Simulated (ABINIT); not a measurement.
# MgSe (Fm-3m) in ABINIT: a series of runs

One crystal, MgSe, is run at these levels: PBE; tasks: single point.

All numbers are computed with ABINIT 10.8.3 (patched build); they aren't measurements. Logs are shortened: lines on timing, memory, paths and dates and some standing lists are left out, and cuts for length are marked. The log counts tension as positive stress, the text compression.

## 1. The cell of the first run

It takes space group Fm-3m (No. 225, cubic). The conventional cell has a = 5.451 Å, b = 5.451 Å, c = 5.451 Å, α = 90.00°, β = 90.00°, γ = 90.00°. Around Se (site symmetry m-3m) lie 6 Mg at 2.73 Å. Around Mg (site symmetry m-3m) lie 6 Se at 2.73 Å.

## 2. Single point, PBE, 20.25 Å³/atom (biaxial strain of 0 %)

Input file run.abi:

```
pp_dirpath "./"
pseudos "Se.GGA_PBE-JTH.xml, Mg.GGA_PBE-JTH.xml"

acell 7.2838341955 7.2838341955 7.2838341955
rprim
     0.0000000000     0.7071067812     0.7071067812
     0.7071067812     0.0000000000     0.7071067812
     0.7071067812     0.7071067812     0.0000000000
ntypat 2
znucl 34 12
natom 2
typat 1 2
xred
     0.5000000000     0.5000000000     0.5000000000
     0.0000000000     0.0000000000     0.0000000000

ecut 19.0
pawecutdg 38.0
pawxcdev 0

kptopt 1
ngkpt 8 8 8
nshiftk 1
shiftk 0.0 0.0 0.0

ixc 11

nband 12
occopt 3
tsmear 0.05 eV

nstep 100
tolvrs 1.0e-9

iomode 3
prtwf 0
prtden 0
prteig 0
prtebands 0
```

Potentials or basis: JTH PAW PBE v2.0.

Command:

```sh
$ abinit run.abi > log 2>&1
```

run.abo:

```text
.Version 10.8.3 of ABINIT
 Symmetries : space group Fm -3 m (#225); Bravais cF (face-center cubic)
================================================================================
 Values of the parameters that define the memory need of the present run
     intxc =       0    ionmov =       0      iscf =      17    lmnmax =       8
     lnmax =       4     mgfft =      30  mpssoang =       2    mqgrid =    3001
     natom =       2  nloc_mem =       2    nspden =       1   nspinor =       1
    nsppol =       1      nsym =      48    n1xccc =       1    ntypat =       2
    occopt =       3   xclevel =       2
       mpw =        1101          nfft =       27000          nkpt =          29
 PAW method is used; the additional fine FFT grid is defined by:
   mgfftf=        45    nfftf =     91125
================================================================================
================================================================================

--------------------------------------------------------------------------------
------------- Echo of variables that govern the present computation ------------
--------------------------------------------------------------------------------
 -outvars: echo values of preprocessed input variables --------
            acell      7.2838341955E+00  7.2838341955E+00  7.2838341955E+00 Bohr
              amu      7.89600000E+01  2.43050000E+01
             ecut      1.90000000E+01 Hartree
              ixc          11
         kptrlatt        8    0    0      0    8    0      0    0    8
          kptrlen      5.82706736E+01
            natom           2
            nband          12
            ngfft          30      30      30
          ngfftdg          45      45      45
             nkpt          29
            nstep         100
             nsym          48
           ntypat           2
           occopt           3
        pawecutdg      3.80000000E+01 Hartree
         pawxcdev           0
           prtden           0
        prtebands           0
           prteig           0
            prtwf           0
            rprim      0.0000000000E+00  7.0710678120E-01  7.0710678120E-01
                       7.0710678120E-01  0.0000000000E+00  7.0710678120E-01
                       7.0710678120E-01  7.0710678120E-01  0.0000000000E+00
          spgroup         225
           tolvrs      1.00000000E-09
           tsmear      1.83746611E-03 Hartree
            typat      1  2
           useylm           1
           xangst      2.7254999982E+00  2.7254999982E+00  2.7254999982E+00
                       0.0000000000E+00  0.0000000000E+00  0.0000000000E+00
            xcart      5.1504485528E+00  5.1504485528E+00  5.1504485528E+00
                       0.0000000000E+00  0.0000000000E+00  0.0000000000E+00
             xred      5.0000000000E-01  5.0000000000E-01  5.0000000000E-01
                       0.0000000000E+00  0.0000000000E+00  0.0000000000E+00
            znucl       34.00000   12.00000

================================================================================

 chkinp: Checking input parameters for consistency.

================================================================================
== DATASET  1 ==================================================================

--- !DatasetInfo
iteration_state: {dtset: 1, }
dimensions: {natom: 2, nkpt: 29, mband: 12, nsppol: 1, nspinor: 1, nspden: 1, mpw: 1101, }
cutoff_energies: {ecut:  19.0, pawecutdg:  38.0, }
electrons: {nelect:   1.60000000E+01, charge:   0.00000000E+00, occopt:   3.00000000E+00, tsmear:   1.83746611E-03, }
meta: {optdriver: 0, ionmov: 0, optcell: 0, iscf: 17, paral_kgb: 0, }
...

 Exchange-correlation functional for the present dataset will be:
  GGA: Perdew-Burke-Ernzerhof functional - ixc=11
  J.P.Perdew, K.Burke, M.Ernzerhof, PRL 77, 3865 (1996)

 Real(R)+Recip(G) space primitive vectors, cartesian coordinates (Bohr,Bohr^-1):
 R(1)=  0.0000000  5.1504486  5.1504486  G(1)= -0.0970789  0.0970789  0.0970789
 R(2)=  5.1504486  0.0000000  5.1504486  G(2)=  0.0970789 -0.0970789  0.0970789
 R(3)=  5.1504486  5.1504486  0.0000000  G(3)=  0.0970789  0.0970789 -0.0970789
 Unit cell volume ucvol=  2.7325314E+02 bohr^3
 Angles (23,13,12)=  6.00000000E+01  6.00000000E+01  6.00000000E+01 degrees

 Coarse grid specifications (used for wave-functions):

 getcut: wavevector=  0.0000  0.0000  0.0000  ngfft=  30  30  30
         ecut(hartree)=     19.000   => boxcut(ratio)=   2.10136

 Fine grid specifications (used for densities):

 getcut: wavevector=  0.0000  0.0000  0.0000  ngfft=  45  45  45
         ecut(hartree)=     38.000   => boxcut(ratio)=   2.17689

--- Pseudopotential description ------------------------------------------------
- pspini: atom type   1  psp file is ./Se.GGA_PBE-JTH.xml
 Pseudopotential format is: paw10
 basis_size (lnmax)=  4 (lmn_size=  8), orbitals=   0   0   1   1
 Spheres core radius: rc_sph= 2.21132333
 Shapefunction is BESSEL type: shapef(r,l)=aa(1,l)*jl(q(1,l)*r)+aa(2,l)*jl(q(2,l)*r)
 Radius for shape functions =  2.00656599
 Compensation charge density is not taken into account in XC energy/potential

- pspini: atom type   2  psp file is ./Mg.GGA_PBE-JTH.xml
 Pseudopotential format is: paw10
 basis_size (lnmax)=  4 (lmn_size=  8), orbitals=   0   0   1   1
 Spheres core radius: rc_sph= 1.90157919
 Shapefunction is SIN type: shapef(r)=[sin(pi*r/rshp)/(pi*r/rshp)]**2
 Radius for shape functions =  1.70710089
 Compensation charge density is not taken into account in XC energy/potential

   6.84713054E+02                                ecore*ucvol(ha*bohr**3)
--------------------------------------------------------------------------------

[... 7 lines left out ...]

     iter   Etot(hartree)      deltaE(h)  residm     nres2
 ETOT  1  -71.665194983870    -7.167E+01 1.108E+01 2.720E+00
 ETOT  2  -73.256391560353    -1.591E+00 2.273E-02 1.887E+00
 ETOT  3  -73.245415666889     1.098E-02 6.455E-03 4.495E-01
 ETOT  4  -73.243636397063     1.779E-03 8.095E-04 2.032E-02
 ETOT  5  -73.243791458993    -1.551E-04 1.327E-04 2.079E-03
 ETOT  6  -73.243801383469    -9.924E-06 1.013E-05 6.567E-04
 ETOT  7  -73.243797223920     4.160E-06 5.647E-06 1.929E-05
 ETOT  8  -73.243797349595    -1.257E-07 8.849E-07 2.154E-06
 ETOT  9  -73.243797344136     5.459E-09 4.909E-07 4.379E-08
 ETOT 10  -73.243797344329    -1.929E-10 9.513E-08 1.513E-08
 ETOT 11  -73.243797344302     2.673E-11 5.305E-08 1.202E-09
 ETOT 12  -73.243797344314    -1.211E-11 9.220E-09 2.210E-10

 At SCF step   12       nres2   =  2.21E-10 < tolvrs=  1.00E-09 =>converged.

 Cartesian components of stress tensor (hartree/bohr^3)
  sigma(1 1)= -6.40040465E-05  sigma(3 2)=  0.00000000E+00
  sigma(2 2)= -6.40040465E-05  sigma(3 1)=  0.00000000E+00
  sigma(3 3)= -6.40040465E-05  sigma(2 1)=  0.00000000E+00

--- !ResultsGS
iteration_state: {dtset: 1, }
comment   : Summary of ground state results
lattice_vectors:
- [  0.0000000,   5.1504486,   5.1504486, ]
- [  5.1504486,   0.0000000,   5.1504486, ]
- [  5.1504486,   5.1504486,   0.0000000, ]
lattice_lengths: [   7.28383,    7.28383,    7.28383, ]
lattice_angles: [ 60.000,  60.000,  60.000, ] # degrees, (23, 13, 12)
lattice_volume:   2.7325314E+02
convergence: {deltae: -1.211E-11, res2:  2.210E-10, residm:  9.220E-09, diffor: null, }
etotal    :  -7.32437973E+01
entropy   :   0.00000000E+00
fermie    :   1.25632874E-01
cartesian_stress_tensor: # hartree/bohr^3
- [ -6.40040465E-05,   0.00000000E+00,   0.00000000E+00, ]
- [  0.00000000E+00,  -6.40040465E-05,   0.00000000E+00, ]
- [  0.00000000E+00,   0.00000000E+00,  -6.40040465E-05, ]
pressure_GPa:   1.8831E+00
xred      :
- [  5.0000E-01,   5.0000E-01,   5.0000E-01, Se]
- [  0.0000E+00,   0.0000E+00,   0.0000E+00, Mg]
cartesian_forces: # hartree/bohr
- [ -0.00000000E+00,  -0.00000000E+00,  -0.00000000E+00, ]
- [ -0.00000000E+00,  -0.00000000E+00,  -0.00000000E+00, ]
force_length_stats: {min:   0.00000000E+00, max:   0.00000000E+00, mean:   0.00000000E+00, }
...

 Integrated electronic density in atomic spheres:
 ------------------------------------------------
 Atom  Sphere_radius  Integrated_density
    1        2.21132          4.08209927
    2        1.90158          8.18766483

================================================================================

 ----iterations are completed or convergence reached----

 Mean square residual over all n,k,spin=   29.851E-12; max=  92.205E-10
 reduced coordinates (array xred) for    2 atoms
       0.500000000000      0.500000000000      0.500000000000
       0.000000000000      0.000000000000      0.000000000000
 rms dE/dt=  0.0000E+00; max dE/dt=  0.0000E+00; dE/dt below (all hartree)
    1       0.000000000000      0.000000000000      0.000000000000
    2       0.000000000000      0.000000000000      0.000000000000

 cartesian coordinates (angstrom) at end:
    1      2.72549999820759     2.72549999820759     2.72549999820759
    2      0.00000000000000     0.00000000000000     0.00000000000000

 cartesian forces (hartree/bohr) at end:
    1     -0.00000000000000    -0.00000000000000    -0.00000000000000
    2     -0.00000000000000    -0.00000000000000    -0.00000000000000
 frms,max,avg= 0.0000000E+00 0.0000000E+00   0.000E+00  0.000E+00  0.000E+00 h/b

 cartesian forces (eV/Angstrom) at end:
    1     -0.00000000000000    -0.00000000000000    -0.00000000000000
    2     -0.00000000000000    -0.00000000000000    -0.00000000000000
 frms,max,avg= 0.0000000E+00 0.0000000E+00   0.000E+00  0.000E+00  0.000E+00 e/A
 length scales=  7.283834195500  7.283834195500  7.283834195500 bohr
              =  3.854439061640  3.854439061640  3.854439061640 angstroms
 Fermi (or HOMO) energy (hartree) =   0.12563   Average Vxc (hartree)=  -0.35195
 Eigenvalues (hartree) for nkpt=  29  k points:
 kpt#   1, nband= 12, wtk=  0.00195, kpt=  0.0000  0.0000  0.0000 (reduced coord)
  -2.67604   -1.45417   -1.45417   -1.45417   -0.38387    0.09174    0.09174    0.09174
   0.18748    0.36470    0.36470    0.36470
      occupation numbers for kpt#   1
   2.00000    2.00000    2.00000    2.00000    2.00000    2.00000    2.00000    2.00000
   0.00000    0.00000    0.00000    0.00000
 prteigrs : prtvol=0 or 1, do not print more k-points.

--- !EnergyTerms
iteration_state     : {dtset: 1, }
comment             : Components of total free energy in Hartree
kinetic             :  6.96751273235410E+00
hartree             :  1.63304616209504E+01
xc                  : -7.56799528313676E+00
Ewald energy        : -3.66137619147185E+01
psp_core            :  2.50578296079658E+00
local_psp           : -4.90534750143155E+01
PAW spherical_terms : -5.81232657086314E+00
internal            : -7.32438014689328E+01
'-kT*entropy'       : -2.03911284928297E-11
total_energy        : -7.32438014689532E+01
total_energy_eV     : -1.99306537189564E+03
...

--- !EnergyTermsDC
iteration_state     : {dtset: 1, }
comment             : '"Double-counting" decomposition of free energy'
band_energy         : -1.47124619265050E+01
Ewald energy        : -3.66137619147185E+01
psp_core            :  2.50578296079658E+00
xc_dc               : -1.86878446969791E+01
PAW spherical_terms : -5.73551176688750E+00
internal            : -7.32437973442936E+01
'-kT*entropy'       : -2.03911284928297E-11
total_energy_dc     : -7.32437973443140E+01
total_energy_dc_eV  : -1.99306525965848E+03
...

--- !EnergyTermsWithPAWCore
iteration_state     : {dtset: 1, }
comment             : 'Components of total free energy, including PAW core contributions'
Total energy        : -2.63051696065106E+03
Total energy DC     : -2.63051695652642E+03
Total energy (eV)   : -7.15800130428799E+04
Total energy DC (eV): -7.15800129306427E+04
...

 Cartesian components of stress tensor (hartree/bohr^3)
  sigma(1 1)= -6.40040465E-05  sigma(3 2)=  0.00000000E+00
  sigma(2 2)= -6.40040465E-05  sigma(3 1)=  0.00000000E+00
  sigma(3 3)= -6.40040465E-05  sigma(2 1)=  0.00000000E+00

-Cartesian components of stress tensor (GPa)         [Pressure=  1.8831E+00 GPa]
- sigma(1 1)= -1.88306406E+00  sigma(3 2)=  0.00000000E+00
- sigma(2 2)= -1.88306406E+00  sigma(3 1)=  0.00000000E+00
- sigma(3 3)= -1.88306406E+00  sigma(2 1)=  0.00000000E+00

== END DATASET(S) ==============================================================
================================================================================

 -outvars: echo values of variables after computation  --------
            acell      7.2838341955E+00  7.2838341955E+00  7.2838341955E+00 Bohr
           etotal     -7.3243797344E+01
            fcart     -0.0000000000E+00 -0.0000000000E+00 -0.0000000000E+00
                      -0.0000000000E+00 -0.0000000000E+00 -0.0000000000E+00
            rprim      0.0000000000E+00  7.0710678120E-01  7.0710678120E-01
                       7.0710678120E-01  0.0000000000E+00  7.0710678120E-01
                       7.0710678120E-01  7.0710678120E-01  0.0000000000E+00
           strten     -6.4004046493E-05 -6.4004046493E-05 -6.4004046493E-05
                       0.0000000000E+00  0.0000000000E+00  0.0000000000E+00
           xangst      2.7254999982E+00  2.7254999982E+00  2.7254999982E+00
                       0.0000000000E+00  0.0000000000E+00  0.0000000000E+00
             xred      5.0000000000E-01  5.0000000000E-01  5.0000000000E-01
                       0.0000000000E+00  0.0000000000E+00  0.0000000000E+00
 Calculation completed.
```

Wall time 12 s (1 thread of Arm Neoverse V2, shared host); peak memory 0.1 GiB.

What came out:

* Free energy: -1993.0653 eV
* Pressure: 1.9 GPa
* Band gap on the k mesh: 1.80 eV, indirect (least direct gap 2.61 eV)
* Valence electrons inside the program's atomic spheres: Se 4.08; Mg 8.19

## 3. Single point, PBE, 18.66 Å³/atom (biaxial strain of -4 %)

run.abi, as its differences from that of step 2:

```diff
@@ -3,6 +3,6 @@
 
-acell 7.2838341955 7.2838341955 7.2838341955
+acell 7.1396438536 7.1396438536 6.9924808277
 rprim
-     0.0000000000     0.7071067812     0.7071067812
-     0.7071067812     0.0000000000     0.7071067812
+     0.0000000000     0.6925318282     0.7213873210
+     0.6925318282     0.0000000000     0.7213873210
      0.7071067812     0.7071067812     0.0000000000
@@ -15,2 +15,5 @@
      0.0000000000     0.0000000000     0.0000000000
+chkprim 0
+chksymtnons 0
+tolsym 1.0e-6
```

Potentials or basis: JTH PAW PBE v2.0.

Command:

```sh
$ abinit run.abi > log 2>&1
```

It took 20 s on 1 thread of Arm Neoverse V2, shared host; peak memory 0.1 GiB.

Results (log left out):

```
Free energy                                           : -1992.9436 eV
Pressure                                              : 8.8 GPa
Band gap on the k mesh                                : 1.75 eV, indirect (least direct gap 3.07 eV)
Valence electrons inside the program's atomic spheres : Se 4.12; Mg 8.21
```
